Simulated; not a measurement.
**ZrO2 with indium replacing Zr: gradients before and after relaxing the atoms**

Start: a supercell of ZrO2 (fluorite type, Fm-3m) built from an entry of the Crystallography Open Database (COD) (the entry's cell lengths or inner coordinates differ somewhat from later room-temperature determinations), with all atoms left at the host's positions.

Space group Fm-3m (No. 225); a = 10.1400 Å.

```
site  Wyckoff  site symmetry       x       y       z
  In       4a           m-3m  0.0000  0.0000  0.0000
 Zr2      24d           m.mm  0.2500  0.2500  0.0000
 Zr8       4b           m-3m  0.5000  0.5000  0.5000
  O9      32f            .3m  0.1250  0.1250  0.1250
 O12      32f            .3m  0.6250  0.3750  0.3750
```

One atom of each set is listed; the run and its k-mesh use a cell of 24 atoms with edges of 7.17, 7.17, 7.17 Å.

Computed with an electronic-structure code: DFT, PBE, plane waves and PAW, scalar-relativistic, 420 eV cutoff, Γ-centred 3×3×3 k-points, Fermi–Dirac smearing 0.01 eV, cell charge -1.

The largest force at the start is 1.1 eV/Å. Relaxing the ions at fixed cell moves them by 0.054 Å at most (atom 9, O) and 0.033 Å rms. End positions:

In (0.0000, 0.0000, 0.0000)
Zr2 (0.2500, 0.2500, 0.0000)
Zr8 (0.5000, 0.5000, 0.5000)
O9 (0.1281, 0.1281, 0.1281)
O12 (0.6239, 0.3761, 0.3761)

```json
{"site": "In", "moved (Å)": "0.000", "first shell before": "8 O at 2.20 Å", "first shell after": "8 O at 2.25 Å", "V_zz before (10²¹ V/m²)": "0.00", "η before": "–"}
{"site": "Zr2", "moved (Å)": "0.000", "first shell before": "8 O at 2.20 Å", "first shell after": "8 O at 2.18–2.20 Å", "V_zz before (10²¹ V/m²)": "-1.96", "η before": "0.78"}
{"site": "O9", "moved (Å)": "0.054", "first shell before": "1 In at 2.20 Å, 3 Zr at 2.20 Å", "first shell after": "3 Zr at 2.18 Å, 1 In at 2.25 Å", "V_zz before (10²¹ V/m²)": "0.47", "η before": "0.00"}
{"site": "O12", "moved (Å)": "0.020", "first shell before": "4 Zr at 2.20 Å", "first shell after": "4 Zr at 2.18–2.20 Å", "V_zz before (10²¹ V/m²)": "0.19", "η before": "0.00"}
```

(1) What are V_zz and η after the relaxation?

## Answers

(1) 

```tsv
site	V_zz after	η after	change of V_zz
In	0.00	–	0.00
Zr2	2.28	0.48	–
O9	0.95	0.00	+0.48
O12	-0.30	0.00	-0.49
```

The largest change of V_zz along a kept axis is on O12, from 0.19 to -0.30. The whole tensor moves most on Zr2, by 0.81 along its most changed direction. V_zz changes sign on O12 (same axis). On Zr2 the largest principal value lies along another axis in the second run, so the two V_zz can't be compared directly. Other sites without a gradient aren't listed.

The defect repeats with the cell of 24 atoms, so it feels its images: sites between two images don't show the values beside a lone defect, and zeros or small values of η there can come from the images' arrangement. This high-symmetry form of ZrO2 is unstable when cold, to shifts of the oxygen columns, towards the tetragonal form. The symmetry of the cell holds that distortion back, wholly or in part, and it would change the field gradients, the more the larger the distortion. A uniform background compensates the cell's charge. Without spin–orbit coupling (the program notes it for In and Zr) the gradients can shift by some per cent, and by up to a factor of two, as the program warns.
Before: The cell keeps the host's lattice, where the PBE pressure is 6 GPa (in a charged cell this depends on the convention for the mean potential). The neighbours have not yet relaxed around the defect (largest force 1.1 eV/Å), so a real crystal will differ.
After: The relaxation keeps the site symmetry m-3m of the start, so the impurity can't leave its site; a start off the site could end lower. The cell keeps the host's lattice, where the PBE pressure is 7 GPa (in a charged cell this depends on the convention for the mean potential).

Run times: of two timed runs behind this (inputs of 24 atoms), the shorter took 16 s of wall time and the longer 25 s, on one thread of Arm Neoverse V2. Launch command: `dft run input.yaml --threads 1 --pin off --max-ram 3072MiB --backend cpu --events-out ev --progress --plain --runs-dir out`. The machines were shared, so the times are rough. The program was a development build.
